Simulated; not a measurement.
Ideal shear of a crystal plane in Al

All numbers below come from DFT PBE+D3(BJ), scalar-relativistic, plane waves, PAW. Settings: plane waves to 420 eV, k-mesh 15×21×6 (Γ-centred), Gaussian smearing 0.15 eV. No spin polarisation. Energies are free energies at this smearing, counted from the undisturbed cell; pressure is positive in compression.

Zero of the scan (relaxed at this level):

```
Al
1.0
     3.98273    0.00000    0.00000
     0.00000    1.99136   -1.99136
     0.00000    7.96545    7.96545
Al
8
Cartesian
  0.0000 7.4676 7.4676
  1.9914 1.4935 -0.4978
  0.0000 1.4935 1.4935
  1.9914 3.4849 1.4935
  0.0000 3.4849 3.4849
  1.9914 5.4762 3.4849
  0.0000 5.4762 5.4762
  1.9914 7.4676 5.4762
```

The cut lies on the cell's a–b face, a (0 1 1) plane (indices in the standard cell, whose axes needn't be the Cartesian ones shown) of area 11.22 Å², between layers 1.41 Å apart. Vector c is tilted by f times 1·a + 0·b (length 3.983 Å) with the atoms' Cartesian places fixed: one unrelaxed fault a cell. The traction is dγ/du, the slope of γ against the slip u in Å. Some rows repeat others by symmetry and weren't run.

```csv
f,γ (mJ/m²),traction (GPa)
0.0000,0,0.0
0.1000,308,16.0
0.2000,1337,36.4
0.3000,3150,52.2
0.4000,5135,41.6
0.5000,6035,0.1
0.6000,5135,-41.6
0.7000,3150,-52.2
0.8000,1337,-36.4
0.9000,308,-16.0
```

Read off the first barrier and the stress needed to climb it, and compare with Frenkel's sinusoid.

The first sampled maximum lies at f = 0.500, a slip of 1.99 Å, with γ ≈ 6035 mJ/m², which stands in for the unstable fault energy γ_us, and the steepest sampled slope before it is 52.2 GPa. A sinusoid γ = γ_us sin²(πu/λ) with its maximum there has λ = 3.98 Å and a largest slope πγ_us/λ = 47.6 GPa (1 mJ/m² per Å = 0.01 GPa).

Is there a metastable fault on this line?

Apart from points where γ returns to about zero, no local minimum shows among the samples, so at this sampling the line offers no fault for a dislocation to split on; a fault can still lie off the line.

The cut is rigid; relaxing the faces lowers these energies and usually the stresses.

In a metal these slopes depend on the k mesh and the smearing.

Cost: 6 runs of about 3.4 core-minutes in all, on Intel Xeon 6975P-C (Granite Rapids) (shared hosts).